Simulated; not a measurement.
# Tl on a Si site in Si

Computed with an electronic-structure code, DFT LDA, scalar-relativistic, plane waves, PAW. Run with 420 eV cutoff, 3×3×3 k-mesh, Gaussian smearing of 0.02 eV, collinear spin in charge 0 alone.

Host crystal, relaxed:

```
Si
1.0
     0.00000    2.70097    2.70097
     2.70097    0.00000    2.70097
     2.70097    2.70097    0.00000
Si
2
Direct
  0.75000 0.75000 0.75000
  0.50000 0.50000 0.50000
```

Supercell of 32 atoms, rows in host cell vectors: 1 1 -3; -3 1 1; 1 1 1. Atoms relax at the host's cell from a start displaced at random by 0.06 Å near the defect, so other minima may exist. The cell is small, so energies carry finite-size errors of tenths of an eV. The host's Kohn–Sham gap is 0.44 eV. Charged cells are corrected for image charges with the computed static dielectric tensor (mean 13.3) and aligned with the host's potential at far atoms (alignment terms reach 0.39 eV; the program doubts the alignment in some charges, where it is up to 0.39 eV). No band-filling term is added, and the Fermi level counts from the host's valence band top.

Spin-orbit coupling is left out, which matters for the bands and energies of heavy elements. Starting moments were lost in some runs.

Defect: Tl on a Si site at (0.750, 0.750, 0.750) of the host cell.

Q: Does the neutral defect carry a moment, and how do its surroundings relax?

A: It adds no moment. The nearest neighbours before are 4 Si at 2.34 Å; after relaxation the atoms near the site are 4 Si at 2.51 Å; the largest move is 0.17 Å.

Q: Charges 0, -1 were computed. Which is stable where in the gap?

A: Among the charges computed the stable one is 0 at the valence band top, changing to -1 at 0.27 eV. In charge 0 the cell has partly filled bands: a level of the defect may be part filled, the carrier may sit in the host's bands, or levels may cross between the k points, so transitions that involve it are doubtful. Without the alignment that the program doubts, the level (0/-1) would lie at 0.65 eV, outside the gap, so these runs don't decide whether the defect changes charge there. Levels between neighbouring charges: (0/-1) 0.27 eV.

Cost: 3 runs of about 29 core-minutes in all, on Intel Xeon Processor @ 2.10GHz (Emerald Rapids) (shared hosts).